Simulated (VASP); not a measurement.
# Optical spectrum of independent particles: complex shift far too wide

CSHIFT broadens the dielectric function.

Each of these inputs has this fault, where another one for the same material works. The last column compares the two results.

| Material | Functional | What happens |
|---|---|---|
| LiCl, Fm-3m (no. 225) | LDA | spectrum (imaginary part of ε) off by up to 48 % of the largest value; ε at zero frequency, electronic 3.307 in place of 3.366 |
| SnSe₂, P-3m1 (no. 164) | PBEsol | ε at zero frequency, electronic 10.21 in place of 12.44; spectrum (imaginary part of ε) off by up to 53 % of the largest value |
| TiO₂, I4_1/amd (no. 141) | PBEsol | ε at zero frequency, electronic 6.298 in place of 6.784; spectrum (imaginary part of ε) off by up to 55 % of the largest value |
| MoSe₂, P6_3/mmc (no. 194) | PBE | ε at zero frequency, electronic 12.58 in place of 15.02; spectrum (imaginary part of ε) off by up to 60 % of the largest value |
| SiO₂, P4_2/mnm (no. 136) | PBE | spectrum (imaginary part of ε) off by up to 35 % of the largest value |
| KTaO₃, Pm-3m (no. 221) | PBE | spectrum (imaginary part of ε) off by up to 72 % of the largest value; ε at zero frequency, electronic 5.072 in place of 5.37 |
| ZnO, P6_3mc (no. 186) | LDA | ε at zero frequency, electronic 4.591 in place of 6.123; spectrum (imaginary part of ε) off by up to 84 % of the largest value |
| BeTe, F-43m (no. 216) | LDA | spectrum (imaginary part of ε) off by up to 77 % of the largest value; ε at zero frequency, electronic 7.659 in place of 8.211 |

The input for LiCl that works:

INCAR.step1:
```
SYSTEM = LiCl
PREC = Accurate ; ENCUT = 550
ISMEAR = 0 ; SIGMA = 0.02
EDIFF = 1E-7 ; LASPH = .TRUE.
KPAR = 4 ; LWAVE = .FALSE.
LCHARG = .TRUE. ; GGA = CA
```

INCAR.step2:
```
SYSTEM = LiCl
PREC = Accurate ; ENCUT = 550
ISMEAR = 0 ; SIGMA = 0.05
EDIFF = 1E-6 ; LASPH = .TRUE.
KPAR = 4 ; LWAVE = .FALSE.
LCHARG = .FALSE. ; ICHARG = 11
LOPTICS = .TRUE. ; NBANDS = 15
NEDOS = 2000 ; CSHIFT = 0.1
ALGO = Normal ; GGA = CA
```

KPOINTS.step1:
```
k-points
0
Gamma
  9 9 9
```

KPOINTS.step2:
```
Automatic mesh
0
Gamma
  9 9 9
  0 0 0
```

POSCAR:
```
LiCl
1.0
    0.0000000000      2.5647700000      2.5647700000
    2.5647700000      0.0000000000      2.5647700000
    2.5647700000      2.5647700000      0.0000000000
Cl Li
1 1
Direct
    0.5000000000      0.5000000000      0.5000000000
    0.0000000000      0.0000000000      0.0000000000
```

Commands (each step's output is kept before the next begins):
```
cat potpaw_LDA.64/Cl/POTCAR potpaw_LDA.64/Li_sv/POTCAR > POTCAR
cp INCAR.step1 INCAR
cp KPOINTS.step1 KPOINTS
mpirun -np 4 vasp_std > vasp.out
cp INCAR.step2 INCAR
cp KPOINTS.step2 KPOINTS
mpirun -np 4 vasp_std > vasp.out
```

Changes against the working input:
```
(step 2)
- CSHIFT = 0.1
+ CSHIFT = 1.5
```

The working inputs serve as the yardstick here. Their own meshes and cutoffs needn't be converged.

Cost: 24 timed runs behind this (inputs of 2 to 6 atoms) took 6.8 s to 43 min of wall time each (median 26 s), on 4 MPI ranks of various AMD EPYC and Intel Xeon processors. For example: LDA relaxation (3 runs, 2 to 4 atoms), 4.7 to 21 min each; PBE relaxation (3 runs, 5 to 6 atoms), 8.3 to 22 min each; PBEsol relaxation (2 runs, 3 to 6 atoms), 12 to 43 min each. This isn't a like-for-like benchmark. The hosts were shared, so the times are rough.
